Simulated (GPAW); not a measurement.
The system is ZrS.

```
Zr S
1.0
     0.00000    2.62500    2.62500
     2.62500    0.00000    2.62500
     2.62500    2.62500    0.00000
Zr S
1 1
Direct
  0.00000 0.00000 0.00000
  0.50000 0.50000 0.50000
```

Program: GPAW 26.7.0. Alike in all runs: cell as given; cutoff (eV) 600. Hardware: 1 thread of Arm Neoverse V2 (shared host).

**Question.** Order these runs on this cell by their wall time, lowest first.
A. task single point; level PBE; potentials or basis GPAW PAW data sets (gpaw-data 1.2.1), pw; spin off; k mesh 9 × 9 × 9; smearing gaussian 0.014 eV
B. task band structure; level PBEsol; potentials or basis PAW data sets generated in the run's folder for this functional, pw; spin SOC, no magnetisation; k mesh 7 × 7 × 7; smearing fermi-dirac 0.05 eV; band path GXWKGLUWLK,UX; band points 80; spin axis theta (degrees) 90; spin axis phi (degrees) 45; soc after scf second variation
C. task band structure; level r2SCAN; potentials or basis GPAW PAW data sets (gpaw-data 1.2.1), pw; spin off; k mesh 9 × 9 × 9; smearing fermi-dirac 0.05 eV; band path GXWKGLUWLK,UX; band points 100

**Answer.** A (14 s), B (36 s), C (140 s).

Caveats: spin-orbit coupling was added after a scalar SCF, so levels and gaps hold it while energy, forces, pressure and moments don't (some runs).
